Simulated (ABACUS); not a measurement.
## CoH under changes of volume

One of the cells (6.260 Å³/atom); the others are scaled copies at fixed shape and fractional positions:

```
Co H
1.0
     0.00000    1.84296    1.84296
     1.84296    0.00000    1.84296
     1.84296    1.84296    0.00000
Co H
1 1
Direct
  0.00000 0.00000 0.00000
  0.50000 0.50000 0.50000
```

The cell comes from a database or a generator and needn't be the stable form of this composition.

* Program: ABACUS 3.10.1
* Functional: PBE
* Potentials or basis: PseudoDojo NC SR 0.4.1 PBE standard
* Cutoff: 1320 eV
* Density cutoff: 5279 eV
* Basis: plane waves
* k mesh: 12 × 12 × 12
* Occupations: fermi-dirac, width 0.05 eV
* Spin: collinear spin, ferromagnetic start
* Starting moments: [2.0, 0.0] μB

```csv
volume (Å³/atom),energy over the lowest point (meV/atom),pressure (GPa),moment (μB per cell)
5.884,24.57,18.7,1.14
6.009,12.23,12.8,1.15
6.134,4.34,7.5,1.17
6.260,?,?,?
6.385,0.00,-1.5,1.20
6.510,2.75,-5.3,1.22
6.635,8.34,-8.6,1.24
```

**Question.** What does the run at 6.260 Å³/atom give?

**Answer.** Energy over the lowest point 0.41 meV/atom; pressure 2.8 GPa; moment 1.18 μB per cell.

Worked out: A Birch-Murnaghan fit of order 3 (a polynomial in V^(-2/3)) to the other rows has its minimum at 6.34 Å³/atom with B0 = V·E''(V) = 214 GPa and B' = 4.7. It gives 0.38 meV/atom at 6.260 Å³/atom, against the run's 0.41, and -dE/dV = 2.7 GPa, against 2.8. A straight line through the other rows of the moment, of slope 0.134 μB per Å³/atom, gives 1.19 μB, against the run's 1.18.

Energies are extrapolated to zero smearing.

Run times: 7 timed runs behind this (PBE equation of state; inputs of 2 atoms) took 8.9 to 12 s of wall time each (median 11 s), on 4 MPI ranks of Intel Xeon Platinum 8375C (Ice Lake). Launch command: `OMP_NUM_THREADS=1 mpirun -np 4 abacus > log`. The hosts were shared with other jobs, which can slow a run.
